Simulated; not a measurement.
## One structure, 5 elements: LiCl, NaCl, KCl, RbCl, CsCl

Plane-wave DFT with scalar-relativistic PAW potentials, cutoff 420 eV, Γ-centred meshes chosen by cell and gap, Gaussian smearing with energies taken to zero width. Every cell was relaxed (cell and atoms) in a run of its own, within the symmetry of its start. Functional: PBE.

All members share space group Fm-3m and the same sites; only the element on one set of sites changes (Li, Na, K, Rb, Cs). Members needn't be the stable form of their composition. Energies over the elements, where given, are against the elements' standard states in the same functional (H₂, N₂, O₂ and halogens uncorrected, Hg as a solid). The first member:

Space group Fm-3m (No. 225). a = 5.149 Å, b = 5.149 Å, c = 5.149 Å, α = 90.00°, β = 90.00°, γ = 90.00°
```
atom site symmetry x y z
  Li    4a m-3m  0.0000  0.0000  0.0000
  Cl    4b m-3m  0.5000  0.0000  0.0000
```

| compound | V (Å³/atom) | a (Å) | gap on mesh (eV) | energy over elements (eV/atom) |
| --- | --- | --- | --- | --- |
| LiCl | 17.06 | 5.149 | 6.26 | -1.852 |
| NaCl | 23.06 | 5.692 | 5.00 | -1.848 |
| KCl | 32.43 | 6.378 | 5.05 | -1.999 |
| CsCl | 44.27 | 7.075 | 4.84 | -2.011 |

Q: Predict the member with Rb.

A: V (Å³/atom) 37.53, a (Å) 6.696, gap on mesh (eV) 4.84, energy over elements (eV/atom) -1.986. Interpolating linearly in period between K and Cs would give 38.35 Å³/atom (2.2 % too large) and a gap of 4.95 eV, with -2.005 eV/atom over the elements. Over the whole series the volume grows at each step down the group; the gap has no steady trend; binding against the elements is strongest for Cs.

Spin-orbit coupling is left out, which matters for the bands of heavy elements.

Cost: 11 timed runs behind this needed 1.5 to 12 s of wall time each (median 3.6 s), on 1 to 4 threads of various Arm Neoverse and Intel Xeon processors (where recorded). Launch command of the longest: `dft run input.yaml --threads 4 --pin off --max-ram 8192MiB --backend cpu --events-out ev --progress --plain --runs-dir out`. Some hosts were shared, and the program was a development build.
